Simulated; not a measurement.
**HfSiSe (P4/nmm)**

Level of theory: DFT r2SCAN, scalar-relativistic, plane waves, PAW.

Settings: cutoff 500 eV, Γ-centred mesh 10×10×4 on the computed 6-atom cell, Gaussian smearing of 0.10 eV; no spin polarisation.

The structure is relaxed at this level of theory with its symmetry kept. Whether it is the stable form of this composition wasn't checked.

```
Hf Si Se
1.0
     3.53759    0.00000    0.00000
     0.00000    3.53759    0.00000
     0.00000    0.00000    9.11457
Hf Si Se
2 2 2
Direct
  0.00000 0.50000 0.23338
  0.50000 0.00000 0.76662
  0.00000 0.00000 0.00000
  0.50000 0.50000 0.00000
  0.00000 0.50000 0.64323
  0.50000 0.00000 0.35677
```

```
Space group                                                       : P4/nmm (No. 129)
Volume per atom                                                   : 19.01 Å³
Formation energy from the elements' standard states (uncorrected) : -1.100 eV/atom
Generalised Kohn–Sham band gap                                    : none (metal)
Density of states at the Fermi level                              : 0.51 states/eV per cell
Löwdin character within 0.5 eV of the Fermi level                 : Hf 5d 58 %, Si 3p 19 %, Se 4p 13 %, unprojected 4 %
Bader charges (e)                                                 : Hf (2 in the cell) 1.76, Si (2 in the cell) -0.66, Se (2 in the cell) -1.10
```

Spin-orbit coupling is left out, which matters for the bands of heavy elements.

Cost: 1 run of about 4.3 core-minutes, on Arm Neoverse V1 (shared hosts).